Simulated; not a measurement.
Structure from Materials Project entry mp-734 (possibly hypothetical), not relaxed further.

An input for LaHg and the output that it gave: DFT, PBE, all-electron LAPW, scalar-relativistic.

Command: `dft run input.yaml --threads 1 --pin off --max-ram 2048MiB --backend cpu --events-out ev --progress --plain --runs-dir out` The run took 24 s on 1 thread of Arm Neoverse V2 (shared host), peak memory 0.33 GiB.

```yaml
crystal:
  lattice:
    - [3.89793592, 0.0, 0.0]
    - [0.0, 3.89793592, 0.0]
    - [0.0, 0.0, 3.89793592]
  atoms:
    - { symbol: La, position: [0.5, 0.5, 0.5] }
    - { symbol: Hg, position: [0.0, 0.0, 0.0] }
kpoints:
  mp_grid: { grid: [9, 9, 9] }
  band_path:
    path:
      - [0.0, 0.0, 0.0]
      - [0.0, 0.5, 0.0]
      - [0.5, 0.5, 0.0]
      - [0.0, 0.0, 0.0]
      - [0.5, 0.5, 0.5]
      - [0.0, 0.5, 0.0]
      - [0.5, 0.5, 0.5]
      - [0.5, 0.5, 0.0]
    npoints: 14
scf:
  occupations: { method: fermi_dirac, width: 0.05 }
hamiltonian:
  xc: pbe
  pseudopotentials: { kind: all_electron, lapw: { basis_error: 0.001 } }
output:
  forces: true
  stress: true
  eigenvalues: true
  fatbands: true
  populations: true
  dos: { projected: true, de: 0.2, e_range: [-14, 8] }
```

The log:

```
La: projections on atomic orbitals take those of the free atom 1s2 2s2 2p6 3s2 3p6 3d10 4s2 4p6 4d10 4f0 5s2 5p6 5d1 6s2, of charge +0.00 (hamiltonian.pseudopotentials.projection_atoms)
Hg: projections on atomic orbitals take those of the free atom 1s2 2s2 2p6 3s2 3p6 3d10 4s2 4p6 4d10 4f14 5s2 5p6 5d10 6s2, of charge +0.00 (hamiltonian.pseudopotentials.projection_atoms)
LAPW: plane waves up to 6.426 Å⁻¹, error target 1.0e-3 eV per atom; small_component_spin mean_spin; La in spheres of 1.626 Å, 29 of its electrons in bands, Dirac shells []; Hg in spheres of 1.749 Å, 34 of its electrons in bands, Dirac shells []
Engine: dft
Pseudopotentials: kind: all_electron
Pseudopotential: La, LAPW, valence charge 29, Koelling and Harmon's equation, gaussian nucleus
Pseudopotential: Hg, LAPW, valence charge 34, Koelling and Harmon's equation, gaussian nucleus
Functional definition: PBE
  parameter kappa = 0.804
  parameter beta = 0.06672455060314922
  exchange = pbe_x(kappa = kappa, mu = beta*pi^2/3)
  correlation = pbe_c(beta = beta)
Crystal: 2 atoms, lattice volume = 59.225 Å³
Basis set: ecut = 157.3496736681678 eV, 251 PW (Γ), exchange–correlation at level 2
Bands: 38, of which v1, the nominal top of the filled ones, is band 32 counted from 1 (31 counted from 0)
Symmetry: 48 space group operations
Space group: Pm-3m (ITA 221), of the structure as read, at distance tolerance 3.9e-5 Å
k-points: 35 of 729
Non-local potential: La, projectors of the file, none
Non-local potential: Hg, projectors of the file, none
Initial density: superposition of atomic densities (chi_scale 0.1, normalization cell, long waves kept (reshape's long-wave potential 0.00 eV rms))
Initial wavefunctions: plane waves of lowest kinetic energy (no species holds an atomic orbital)
Functional: x = pbe(κ = 0.804, μ = 0.2195149727645171), c = pbe(β = 0.06672455060314922)
iter 1 solved again at ethr=3.52e-4 eV; its pass at ethr=1.00e-1 eV (dr2=2.22e-1 eV) is discarded
SCF iter   1: F=—  HF=-764939.516214 eV  |F-HF|=—  |Δ(HF+E_count)|=         —  Δρ=1.26e-2  dr2=2.22e-1  ethr=3.52e-4  ⟨swp⟩=2.2  Hψ=8259  notcnv=0
preconditioner: auto → Kerker (q_TF=auto, 2.757 Å⁻¹)  [metal: Δε(μ)=0.020 eV  Ē_g=9.146 eV  σ=0.050 eV  W_gap=0.10  n_scr=18 (ndim 8)  ℏωp=22.1 eV  f_vac=0.000  D(μ)=3.73/eV (n_scr^D=32)]
SCF iter   2: F=—  HF=-764939.154176 eV  |F-HF|=—  |Δ(HF+E_count)|=   3.62e-1  Δρ=4.88e-3  dr2=2.88e-2  ethr=3.52e-4  ⟨swp⟩=3.0  Hψ=4658  notcnv=0
SCF iter   3: F=—  HF=-764939.065369 eV  |F-HF|=—  |Δ(HF+E_count)|=   8.88e-2  Δρ=2.93e-3  dr2=5.27e-3  ethr=4.58e-5  ⟨swp⟩=3.0  Hψ=4456  notcnv=0
SCF iter   4: F=—  HF=-764939.065339 eV  |F-HF|=—  |Δ(HF+E_count)|=   2.96e-5  Δρ=1.97e-3  dr2=2.85e-3  ethr=8.36e-6  ⟨swp⟩=2.0  Hψ=4204  notcnv=0
SCF iter   5: F=—  HF=-764939.065970 eV  |F-HF|=—  |Δ(HF+E_count)|=   6.31e-4  Δρ=1.03e-3  dr2=9.77e-4  ethr=4.52e-6  ⟨swp⟩=2.0  Hψ=4204  notcnv=0
iter 6 solved again at ethr=7.28e-8 eV; its pass at ethr=1.55e-6 eV (dr2=4.58e-5 eV) is discarded
SCF iter   6: F=—  HF=-764939.066068 eV  |F-HF|=—  |Δ(HF+E_count)|=   9.87e-5  Δρ=2.58e-4  dr2=4.58e-5  ethr=7.28e-8  ⟨swp⟩=2.0  Hψ=6960  notcnv=0
SCF iter   7: F=—  HF=-764939.066042 eV  |F-HF|=—  |Δ(HF+E_count)|=   2.64e-5  Δρ=7.80e-5  dr2=4.05e-6  ethr=7.27e-8  ⟨swp⟩=2.9  Hψ=4263  notcnv=0
SCF iter   8: F=—  HF=-764939.066038 eV  |F-HF|=—  |Δ(HF+E_count)|=   4.16e-6  Δρ=3.16e-5  dr2=8.56e-7  ethr=6.43e-9  ⟨swp⟩=3.0  Hψ=4321  notcnv=0
SCF iter   9: F=—  HF=-764939.066038 eV  |F-HF|=—  |Δ(HF+E_count)|=   4.66e-7  Δρ=1.67e-5  dr2=4.68e-7  ethr=1.36e-9  ⟨swp⟩=2.4  Hψ=4223  notcnv=0
SCF iter  10: F=-764939.066038 eV  HF=-764939.066038 eV  |F-HF|=2.10e-9  |Δ(HF+E_count)|=   2.76e-7  Δρ=4.04e-6  dr2=1.40e-8  ethr=7.44e-10  ⟨swp⟩=2.7  Hψ=4243  notcnv=0
SCF 1 converged in 10 iterations: F = -764939.066038 eV  dr2 = 1.40e-8
NSCF: frozen V_eff on 99 k-points
SCF converged after 10 iterations
Free energy (F): -764939.066038 eV
Harris-Foulkes:  -764939.066038 eV  (|F-HF|=2.10e-9)
Internal energy: -764939.039347 eV  (E = F + TS)
E sigma→0 (E₀):  -764939.052692 eV
Entropy (-TS):   -0.026691 eV (-13.345 meV/atom)
Fermi energy:    16.340268 eV
--- Per-component energies (eV) ---
  E_band       = -3797.969678
  E_kinetic    = 857561.767130
  E_xc         = -15685.931933
  E_electrostatic = -1606814.874544  (all electrons and nuclei)
  E_smearing   = -0.026691  (= −TS)
  E_closure    = 0.000000  (closes the sum)
  E_atoms      = -764933.028831  (free atoms, spherical and without spin; not in F)
  Σ components = -764939.066038   (vs F -764939.066038, Δ=0.00e0)
  Basis errors (estimates in eV, not in F): energy 2.9e-4 per atom: plane waves 2.4e-4 (1.3e-4 summed), levels above the bands 5.6e-17, relativity 2.7e-8, radial functions 4.5e-5, core shells 7.0e-9; eigenvalues (radial functions only) 2.0e-6; not estimated: angular momenta, meshes, grids; target (lapw.basis_error) 1.0e-3; muffin-tin radii La 1.626 Å, Hg 1.749 Å
--- Forces (eV/Å), atoms counted from 1 ---
  atom   1  La    -0.00000000    -0.00000000     0.00000000
  atom   2  Hg     0.00000000    -0.00000000     0.00000000
  max |Σ_I F_I| component: 7.00e-30 eV/Å
--- Stress (GPa, compression-positive) ---
        0.835786       0.000000       0.000000
        0.000000       0.835786       0.000000
        0.000000       0.000000       0.835786
  P = ⅓ Tr σ = 0.8358 GPa (8.358 kbar)
--- Band table (eV; the first three rows and the last of 35) ---
  k-point 0: bands = ["-243.6369", "-177.2202", "-177.2202", "-177.2202", "-98.9596", "-81.2135", "-81.2135", "-81.2071", "-81.2071", "-81.2071", "-76.9662", "-76.9586", "-76.9586", "-76.9586", "-76.9526", "-76.9526", "-76.9526", "-47.3719", "-47.3719", "-47.3719", "-16.8331", "-0.2872", "-0.2872", "-0.2872", "8.8536", "8.8536", "9.2442", "9.2442", "9.2442", "9.4516", "16.2893", "16.2893", "17.7114", "17.7114", "17.7114", "17.8121", "17.8121", "17.8121"]
  k-point 1: bands = ["-243.6369", "-177.2202", "-177.2202", "-177.2202", "-98.9596", "-81.2135", "-81.2135", "-81.2071", "-81.2071", "-81.2071", "-76.9662", "-76.9586", "-76.9586", "-76.9586", "-76.9526", "-76.9526", "-76.9526", "-47.3720", "-47.3719", "-47.3719", "-16.8280", "-0.3648", "-0.2826", "-0.2826", "8.8658", "8.9066", "9.2419", "9.2419", "9.2482", "9.6333", "16.2788", "16.3282", "17.6099", "17.6977", "17.6977", "17.8038", "17.8246", "17.8246"]
  k-point 2: bands = ["-243.6369", "-177.2202", "-177.2202", "-177.2202", "-98.9596", "-81.2135", "-81.2135", "-81.2071", "-81.2071", "-81.2071", "-76.9662", "-76.9586", "-76.9586", "-76.9586", "-76.9526", "-76.9526", "-76.9526", "-47.3724", "-47.3719", "-47.3719", "-16.8150", "-0.5538", "-0.2710", "-0.2710", "8.8969", "9.0379", "9.2367", "9.2367", "9.2583", "10.1457", "16.0193", "16.2513", "17.4984", "17.6313", "17.6313", "17.7825", "17.8588", "17.8588"]
  k-point 34: bands = ["-243.6369", "-177.2202", "-177.2202", "-177.2202", "-98.9596", "-81.2134", "-81.2134", "-81.2071", "-81.2071", "-81.2071", "-76.9662", "-76.9586", "-76.9586", "-76.9586", "-76.9526", "-76.9526", "-76.9526", "-47.3728", "-47.3728", "-47.3728", "-16.7121", "-0.7075", "-0.7075", "-0.7069", "9.1497", "9.1824", "9.1824", "9.5384", "9.5384", "12.9872", "14.4212", "14.4212", "15.1190", "17.8257", "17.8257", "17.8320", "18.0484", "18.0584"]
--- Löwdin populations: 2 sites ---
  site symbol       q [e]
     0     La     57.5524
     1     Hg     79.1354
  spilling = 0.002278 (of n_electrons = 137.000000)
```
